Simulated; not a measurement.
## SrO$_{2}$: enthalpy against pressure

SrO$_{2}$, I4/mmm, a = 3.563 Å, c = 6.818 Å. The structure is a Materials Project entry; whether it is the stable form wasn't checked. The program: PBE, PAW, 420 eV, Γ-centred 10×10×10 mesh on 3 atoms, Gaussian smearing 0.02 eV; no spin polarisation. Cell and atoms are relaxed at each pressure, and no other structure is tried, so the rows at high pressure may lie past a change of phase. y is the enthalpy over the state at zero pressure; there V0 = 14.425 Å³/atom. The pressures are the targets, met within 0.02 GPa.

| P (GPa) | y (eV/atom) |
| --- | --- |
| -1.0 | -0.0908 |
| 0.0 | 0.0000 |
| 1.0 | 0.0894 |
| 4.0 | 0.3509 |
| 12.0 | ? |
| 25.0 | 1.9997 |
| 50.0 | 3.7231 |
| 90.0 | 6.1822 |

Q: Fit y = c1 P + c2 P² + c3 P³ to the other rows, say what c1 and c2 mean, and predict the missing value.

A: Least squares on the rows shown. y = 0.087388 P − 0.00032308 P² + 1.2817×10⁻⁶ P³. Since dH/dP = V, c1 is V0: 0.087388 eV/GPa × 160.2 = 14.000 Å³ against 14.425; c2 = −V0/(2B0) gives B0 = 135 GPa, where a Birch–Murnaghan fit to the volumes of the same runs (not shown) gives 69 GPa: a cubic over this range folds the higher terms into c2. Above P = −c2/(3 c3) = 84 GPa the cubic's slope, the volume, would rise with pressure, so the form fails there. At P = 12.0 the fit asked for gives 1.0043 eV/atom. The run gave 1.0101 eV/atom, so the fit is 0.0058 eV/atom too low, within twice the rms miss on the fitted rows (0.0034 eV/atom).

Cost: 16 of the runs behind this (inputs of 3 atoms) took 2.3 to 31 s of wall time each (median 8.4 s), on one thread (processor not recorded). For example: PBE cell relaxation, 31 s. The program was a development build.
